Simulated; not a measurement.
Runs of the program on Pa. It takes space group I4/mmm (No. 139, tetragonal). The conventional cell has a = 3.925 Å, b = 3.925 Å, c = 3.238 Å, α = 90.00°, β = 90.00°, γ = 90.00°. Pa (site symmetry 4/mmm) is surrounded by 10 Pa at 3.21 to 3.24 Å.

```tsv
task	level	potentials or basis	spin	U	cell	k mesh	cutoff (eV)	smearing	start of the occupations	double counting	hubbard projectors	basis error allowed	gap on the mesh (eV)	pressure (GPa)
single point	PBE+D4	all-electron LAPW, point nuclei	non-collinear, ferromagnetic start	-	volume scaled by 1.04	8 × 8 × 8	185	methfessel-paxton 0.1 eV	-	-	-	0.002 eV/atom	none	-7.9
relaxation of cell and atoms	RPBE+U	all-electron PAW datasets made for the crystal	off	Pa f U = 7 eV	relaxed	11 × 11 × 11	-	gaussian 0.05 eV	auto	fll	augmentation-sphere	-	none	0.0
single point	PBE	all-electron LAPW, scalar-relativistic	off	-	as given	8 × 8 × 8	182	fermi-dirac 0.02 eV	-	-	-	0.003 eV/atom	none	-1.4
electron localisation function	PBE	all-electron PAW datasets made for the crystal	off	-	volume scaled by 1.25	11 × 11 × 11	280	gaussian 0.1 eV	-	-	-	-	none	(a)
projected density of states	BLYP+D3(BJ)+ATM	all-electron LAPW, relativistic spinors	SOC, no magnetisation	-	as given	8 × 8 × 8	239	fermi-dirac 0.025 eV	-	-	-	0.001 eV/atom	-	-2.1
```

Q: Estimate the missing entries.

A: (a) -14.2.

Caveats: an open f shell can end in a state above the lowest; spin-orbit coupling is left out, which moves the levels of the heavy elements (some runs); the k mesh is thin for a metal, which can move the energy by tens of meV per atom (some runs); pairwise dispersion overbinds metals, which lowers pressure and volume (some runs); the program listed the state as in doubt (some runs); the starting moments weren't kept (some runs); the electronic state changed during the relaxation (some runs).

A k mesh can miss the band edges, and rows without SOC leave out spin-orbit coupling on Pa.

A gap of «none» marks a metal or a gap under the smearing width.

The runs don't all hold the same shells in valence.

Run times: 5 timed runs behind this took 4.1 to 73 s of wall time each (median 45 s), on 2 threads of various Arm Neoverse and Intel Xeon processors. Of these: PBE single point, 4.2 s; RPBE+U cell relaxation, 45 s; PBE+D4 single point, 55 s. Launch command: `dft run input.yaml --threads 2 --pin off --max-ram 5120MiB --backend cpu --events-out ev --progress --plain --runs-dir out`. Each time covers all that its run computed. The hosts were shared, so the times are rough. The program was a development build.
